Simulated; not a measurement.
**InGa₃N₄: the gap against volume**

InGa₃N₄, P3m1, a = 3.264 Å, c = 10.713 Å. The structure is a Materials Project entry; whether it is the stable form wasn't checked. The program: PBEsol, PAW, 420 eV, Γ-centred 12×12×4 mesh on 8 atoms, Gaussian smearing 0.02 eV; no spin polarisation. Shape and atoms are relaxed at each volume; x = ln(V/V0) with V0 = 12.356 Å³/atom. The gap is read at the mesh points alone.

```
      x gap y (eV)
-0.1278       1.068
-0.0943       0.978
-0.0619       0.882
-0.0305       0.784
 0.0000       0.683
 0.0296       0.580
 0.0583       0.476
 0.0953           ?
```

**Question.** Fit a straight line to the other rows, give the volume deformation potential of the gap and its pressure coefficient, and predict the missing gap. B0 = 168.8 GPa.

**Answer.** Means x = -0.03237, y = 0.77871; Σ(Δx)² = 0.02693, ΣΔxΔy = -0.08585; the slope is their ratio. y = 0.6755 − 3.188 x. The slope is the deformation potential a = dE_g/d ln V = -3.19 eV, and dE_g/dP = −a/B0 = 18.9 meV/GPa. With a term in x² added, the coefficient of x becomes -3.392, 6 % more, which shows how far this figure hangs on the form. At x = 0.0953 the fit asked for gives 0.372 eV. The run gave 0.335 eV, so the fit is 0.037 eV too high, 5 % of the span of the series, against an rms of 0.010 eV on the fitted rows. The row lies outside the fitted range. With a term in x² added, a fit to the same known rows predicts 0.333 eV, so most of the miss is curvature that the known rows already hold.

Semilocal functionals give gaps under the measured ones; changes of the gap mostly carry over better.

Wall-clock times with 8 atoms in the input, where recorded: PBEsol cell relaxation, 57 s on 4 threads; PBEsol fixed-volume relaxation (7 runs), 65 s to 1.8 min each on 2 threads. They ran on Arm Neoverse V1. Launch command of the longest: `dft run input.yaml --threads 2 --pin off --max-ram 5120MiB --backend cpu --events-out ev --progress --plain --runs-dir out`. Each time covers all that its run computed. The hosts were shared with other jobs. The program was a development build.
